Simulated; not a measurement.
Convergence of Ta₅As₄ with the smearing width on a coarse mesh

Computed with an electronic-structure code, DFT PBE, scalar-relativistic, plane waves, PAW.

```
CELL_PARAMETERS angstrom
-4.89875 4.89875 1.71480
4.89875 -4.89875 1.71480
4.89875 4.89875 -1.71480
ATOMIC_POSITIONS crystal
Ta 0.00000 0.00000 0.00000
Ta 0.63180 0.30500 0.93680
Ta 0.69500 0.63180 0.32680
Ta 0.36820 0.69500 0.06320
Ta 0.30500 0.36820 0.67320
As 0.71600 0.05180 0.76780
As 0.94820 0.71600 0.66420
As 0.28400 0.94820 0.23220
As 0.05180 0.28400 0.33580
```

| Quantity | Value |
| --- | --- |
| plane-wave cutoff | 420 eV |
| Γ-centred k-mesh | 6×6×6 |
| spin treatment | unpolarised |

The atoms are held and the smearing width on a coarse mesh is swept. Energies are extrapolated to zero smearing and count from the reference run, 12×12×12 Γ-centred mesh, Gaussian smearing 0.1 eV. The cell isn't necessarily relaxed at this level. Spin–orbit coupling is left out. Pressure is positive in compression.

| rule, width (eV) | ΔE (meV/atom) | ΔF, free energy (meV/atom) | P (GPa) | largest change of a force component (eV/Å) |
| --- | --- | --- | --- | --- |
| Gaussian 0.01 | 4.31 | 5.08 | 4.27 | 0.037 |
| Gaussian 0.05 | 4.25 | 4.68 | 4.28 | 0.035 |
| Gaussian 0.1 | 4.10 | 3.71 | 4.28 | 0.037 |
| Gaussian 0.2 | 3.77 | 0.46 | 4.29 | 0.034 |
| Gaussian 0.4 | 3.35 | -11.2 | 4.39 | 0.031 |

Cost: 5 runs of about 3.8 core-minutes in all, on Intel Xeon Processor @ 2.50GHz (Skylake/Cascade Lake) (shared hosts).